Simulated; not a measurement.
# LaBi: from pressures at one cell to lattice constants

```
La Bi
1.0
     0.00000    3.28250    3.28250
     3.28250    0.00000    3.28250
     3.28250    3.28250    0.00000
La Bi
1 1
Cartesian
  0.0000 0.0000 0.0000
  3.2825 3.2825 3.2825
```

Conventional cell: a = 6.565 Å, b = 6.565 Å, c = 6.565 Å, α = 90.00°, β = 90.00°, γ = 90.00°. Around La (atom 1) lie 6 Bi at 3.28 Å. Around Bi (atom 2) lie 6 La at 3.28 Å.

The cell is COD entry 9008657, as deposited and not checked against the literature; nothing was relaxed. It differs from other determinations.

Spin–orbit coupling is left out, though it moves levels of the heavy atoms by tenths of an eV or more.

All-electron LAPW, scalar-relativistic.

Sampling and basis: a Γ-centred 10×10×10 k mesh, Fermi–Dirac smearing of 0.03 eV, basis error target 0.25 meV/atom, no spin polarisation.

With PBE, a Birch–Murnaghan fit over five volumes gives V0 = 36.95 Å³/atom, B0 = 47.5 GPa and B0′ = 4.16. At the listed cell (35.37 Å³/atom) the functionals give these pressures:

```csv
functional,P (GPa)
PBE,2.28
LDA,-1.51
PBEsol,-0.16
r²SCAN,2.46
```

(1) Taking the stiffness at this cell, B = B0 + B0′P = 57.0 GPa, to hold for all functionals, estimate each one's zero-pressure volume for this shape.

(2) A second PBEsol run at V/V(cell) = 0.96 gives 2.15 GPa. Use both PBEsol points to improve its estimate.

(3) A second r²SCAN run at V/V(cell) = 1.04 gives 0.26 GPa. Use both r²SCAN points to improve its estimate.

Answers

(1) Murnaghan's form from the cell, V0 = V (1 − B0′P/B)^(−1/B0′), gives LDA 34.49, PBEsol 35.27, r²SCAN 37.09 Å³/atom, against 36.95 for PBE; in length, LDA -2.3 %, PBEsol -1.5 %, r²SCAN +0.1 % from PBE. Each functional's own stiffness differs, by 20 to 30 % at times, and the shifts of volume are uncertain by as much.

(2) The mean modulus over that step is −ΔP/Δln V = 57 GPa. A Murnaghan curve with the same B0′ through both points has B0 = 53 GPa and V0 = 35.26 Å³/atom, which confirms the first estimate of 35.27.

(3) The mean modulus over that step is −ΔP/Δln V = 56 GPa. A Murnaghan curve with the same B0′ through both points has B0 = 51 GPa and V0 = 36.97 Å³/atom, which replaces the first estimate of 37.09.

Cost: 10 timed runs behind this (inputs of 2 atoms) needed 19 to 52 s of wall time each (median 25 s), on one thread of Arm Neoverse V1 (where recorded). Launch command of the longest: `dft run input.yaml --threads 1 --pin off --max-ram 2048MiB --backend cpu --events-out ev --progress --plain --runs-dir out`. Some hosts were shared, so the times are rough. The program was a development build.
